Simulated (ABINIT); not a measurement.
Runs of ABINIT 10.8.3 (patched build) on AlRh. It takes space group Pm-3m (No. 221, cubic). Conventional cell: a = 2.977 Å, b = 2.977 Å, c = 2.977 Å, α = 90.00°, β = 90.00°, γ = 90.00°. Rh (site symmetry m-3m) has 8 Al at 2.58 Å as nearest neighbours. Al (site symmetry m-3m) is surrounded by 8 Rh at 2.58 Å. The cell comes from a database or a generator and needn't be the stable form of this composition.

```tsv
level	gap on the mesh (eV)	pressure (GPa)
r2SCAN	none	0.7
AM05	none	-1.6
SCAN	none	(b)
PBEsol	none	-0.8
LDA	none	(a)
BLYP	none	11.9
```

Alike in all rows: task band structure; potentials or basis JTH PAW PBE v2.0; no spin polarisation; cell as given; k mesh 9 × 9 × 9; cutoff (eV) 517; smearing fermi-dirac 0.05 eV.

Estimate the missing entries.

(a) -4.9; (b) -3.2.

Caveats: the PAW data sets were made with another functional, which shifts forces and pressure a little.

A k mesh can miss the band edges, and the runs leave out spin-orbit coupling on Rh.

A gap of «none» marks a metal or a gap under the smearing width.

Cost: 6 timed runs behind this (inputs of 2 atoms) took 18 to 78 s of wall time each (median 25 s), on one thread of Arm Neoverse V1. Of these: LDA band structure, 18 s; SCAN band structure, 78 s. Launch command: `abinit run.abi > log 2>&1`. This isn't a like-for-like benchmark. The hosts were shared with other jobs, which can slow a run.
